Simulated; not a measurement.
**Debugging a calculation of NbAs2**

Intended: NbAs2, PBE, plane waves and PAW. The input:

```yaml
crystal:
  lattice:
    - [4.684, -1.698, 0.0]
    - [4.684, 1.698, 0.0]
    - [-3.83093, 0.0, 6.79326]
  atoms:
    - { symbol: Nb, position: [0.1574, 0.1574, 0.1965] }
    - { symbol: Nb, position: [0.8426, 0.8426, 0.8035] }
    - { symbol: As, position: [0.4059, 0.4059, 0.1084] }
    - { symbol: As, position: [0.5941, 0.5941, 0.8916] }
    - { symbol: As, position: [0.86, 0.86, 0.472] }
    - { symbol: As, position: [0.14, 0.14, 0.528] }
basis:
  ecutwfc: 420
kpoints:
  mp_grid: { grid: [12, 12, 6] }
hamiltonian:
  xc: pbe
scf:
  occupations: { method: gaussian, width: 0.1 }
  max_iter: 2
  convergence: { accept_max_iter: true }
  initial_density: { chi_scale: 0, normalization: atom }
output:
  forces: true
  stress: true
  eigenvalues: true
```

Command:

```bash
dft run input.yaml --threads 1 --pin off --max-ram 2560MiB --backend cpu --events-out ev --progress --plain --runs-dir out
```

The program printed (HF is the Harris–Foulkes energy, dr2 the density residual in eV):

```text
Warning: output.stress: scf.convergence.accept_max_iter lets an SCF close with its threshold on dr2 unmet. What such a close leaves in the stress no threshold then bounds, and a free energy that looks settled does not show it. To mend it, remove scf.convergence.accept_max_iter
Pseudopotential: Nb, paw, valence charge 13, recommended cutoff 420 eV (normal)
Pseudopotential: As, paw, valence charge 15, recommended cutoff 420 eV (normal)
Crystal: 6 atoms, lattice volume = 108.059 Å³
Basis set: ecut = 420 eV, 2131 PW (Γ), exchange–correlation on 72×72×108 points (8 copies of the dense FFT grid, shifted against one another)
Bands: 52, of which v1, the nominal top of the filled ones, is band 43 counted from 1 (42 counted from 0)
Symmetry: 4 space group operations
Space group: C2/m (ITA 12), of the structure as read, at distance tolerance 4.8e-5 Å
k-points: 242 of 864
Initial density: superposition of atomic densities
SCF iter   1: HF=-28534.024523 eV  Δρ=6.58e-2  dr2=7.42e0
SCF iter   2: F=-28531.954225 eV  HF=-28532.540015 eV  Δρ=2.91e-2  dr2=1.01e0
stopped at the declared iteration budget: scf.max_iter = 2 spent with dr2 = 1.0e0 eV against the standard gate 1.0e-7 eV (scf.convergence.accept_max_iter; the run is reported unconverged — every observable carries the unconverged density's error)
SCF 1 stopped at its iteration budget after 2 iterations (unconverged): F = -28531.954225 eV  dr2 = 1.01e0
SCF stopped at the declared iteration budget after 2 iterations (unconverged)
Free energy (F): -28531.954225 eV
E sigma→0 (E₀):  -28531.952872 eV
Entropy (-TS):   -0.002706 eV (-0.451 meV/atom)
Fermi energy:    14.771891 eV
--- Forces (eV/Å), atoms counted from 1 ---
  atom   1  Nb    -0.04912791     0.00000000    -0.29399956
  atom   2  Nb     0.04912791     0.00000000     0.29399956
  atom   3  As     0.03894301     0.00000000    -0.00692213
  atom   4  As    -0.03894301     0.00000000     0.00692213
  atom   5  As    -0.06249713     0.00000000     0.06975593
  atom   6  As     0.06249713     0.00000000    -0.06975593
--- Stress (GPa, compression-positive) ---
        5.745654      -0.000000      -0.190688
       -0.000000       3.811841      -0.000000
       -0.190665      -0.000000       4.607100
  P = ⅓ Tr σ = 4.7215 GPa (47.215 kbar)
```

**Question.** Which fault does the input hold?
A. Lattice vectors in bohr read as angstrom
B. An unconverged density accepted at the iteration limit
C. Two atoms' positions swapped
D. A key that the program doesn't know
E. Lattice vectors converted from bohr twice

**Answer.** B. The numbers come from a density that isn't self-consistent. The cure is a higher limit and no acceptance.

Mended input, as a difference (which also takes the starting density of the reference run):

```diff
 scf:
-  max_iter: 2
-  convergence: { accept_max_iter: true }
-  initial_density: { chi_scale: 0, normalization: atom }
```

With the mended input the run converges and gives a largest force of 0.135 eV/Å, a pressure of 2.69 GPa.

Time of the mended run: 100 s on 1 thread of Intel(R) Xeon(R) Processor @ 2.70GHz (shared host), peak memory 1.1 GiB.